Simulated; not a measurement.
Runs of the program on MgO. The structure is hexagonal, space group P-6m2 (No. 187). The conventional cell has a = 2.938 Å, b = 2.938 Å, c = 2.680 Å, α = 90.00°, β = 90.00°, γ = 120.00°. Around Mg (site symmetry -6m2) lie 6 O at 2.16 Å. Around O (site symmetry -6m2) lie 6 Mg at 2.16 Å. Measurements of this composition are mostly on another form, of space group No. 225.

```csv
task,level,potentials or basis,k mesh,cutoff (eV),basis error allowed,gap on the mesh (eV),pressure (GPa),V0 of scaled cells (Å³/atom),B0 (GPa)
single point,PBE,all-electron PAW datasets made for the crystal,6 × 6 × 6,300,-,(b),0.0,-,-
equation of state,r2SCAN,"all-electron LAPW, scalar-relativistic",10 × 10 × 10,-,0.001 eV/atom,-,-,9.66,155
band structure,r2SCAN,"all-electron LAPW, scalar-relativistic",10 × 10 × 10,295,0.001 eV/atom,3.79,-5.3,-,-
equation of state,PBEsol,"all-electron LAPW, scalar-relativistic",10 × 10 × 10,-,0.001 eV/atom,-,-,9.74,145
single point,PBE,all-electron PAW datasets made for the crystal,8 × 8 × 8,300,-,(a),0.0,-,-
```

Alike in all rows: no spin polarisation; cell as given; smearing fermi-dirac 0.05 eV.

Question: Fill in the values left out.

Answer: (a) 3.02; (b) 3.01.

Caveats: the cell was scaled at fixed shape and fractional positions, which overstates the stiffness of a crystal with free parameters, most of all of layers and chains (some runs).

A k mesh can miss the band edges.

The runs don't all hold the same shells in valence.

Wall-clock times with 2 atoms in the input: PBE single point (2 runs), 4.3 to 6.1 s each; r2SCAN band structure, 8.8 s; PBEsol equation of state, 57 s; r2SCAN equation of state, 70 s. They ran on one thread of various Arm Neoverse and Intel Xeon processors. Each time covers all that its run computed. The hosts were shared, and the program was a development build.
